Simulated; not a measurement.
Crystal: Sb2Ru.

```
Sb Ru
1.0
     5.95140    0.00000    0.00000
     0.00000    6.67430    0.00000
     0.00000    0.00000    3.17900
Sb Ru
4 2
Direct
  0.31880 0.85900 0.50000
  0.68120 0.14100 0.50000
  0.81880 0.64100 0.00000
  0.18120 0.35900 0.00000
  0.50000 0.50000 0.50000
  0.00000 0.00000 0.00000
```

* Program: an electronic-structure code
* Task: single point
* Functional: PBE
* Potentials or basis: built-in PAW
* Cutoff: 420 eV (not typed: the program's choice for these potentials)
* k mesh: 5 × 4 × 8
* Occupations: fermi-dirac, width 0.05 eV
* Spin: no spin polarisation

On this cell: pressure 4.8 GPa; largest force 0.143 eV/Å; band gap on the k mesh 0.15 eV, indirect (least direct gap 0.49 eV).

The same run follows on a disturbed copy (atoms moved at random, drawn with an rms of 0.05 Å):

```
Sb Ru
1.0
     5.95140    0.00000    0.00000
     0.00000    6.67430    0.00000
     0.00000    0.00000    3.17900
Sb Ru
4 2
Direct
  0.32307 0.85748 0.49404
  0.69065 0.14247 0.51565
  0.81212 0.64943 0.99895
  0.17919 0.36050 0.99386
  0.49653 0.49886 0.49937
  0.99631 0.00003 0.98284
```

What changes?

The energy moves by +13.2 meV/atom; pressure 5.3 GPa; largest force 1.104 eV/Å; band gap on the k mesh 0.08 eV, indirect (least direct gap 0.42 eV).

Forces in eV/Å, atoms in the order of the input:
```
Sb  -0.210  0.205 -0.041
Sb  -0.877  0.405 -0.535
Sb   0.168 -0.494 -0.049
Sb  -0.206 -0.059  0.053
Ru   0.304  0.010 -0.094
Ru   0.820 -0.067  0.666
```

Stress tensor (GPa, compression positive):
```
 5.91 -0.02  0.65
-0.02  4.93 -0.47
 0.65 -0.47  5.07
```

Caveats: odd divisions of the mesh miss points on the zone boundary, where band edges often lie, so the gap on the mesh can be too wide; spin-orbit coupling is left out, which moves the levels of the heavy elements.

A k mesh can miss the band edges.

Run times: of two timed runs behind this (PBE single point; inputs of 6 atoms), the shorter took 5.4 s of wall time and the longer 16 s, on 2 threads of Intel Xeon Platinum 8581C (Emerald Rapids). Launch command: `dft run input.yaml --threads 2 --pin off --max-ram 5120MiB --backend cpu --events-out ev --progress --plain --runs-dir out`. The hosts were shared with other jobs. The program was a development build.
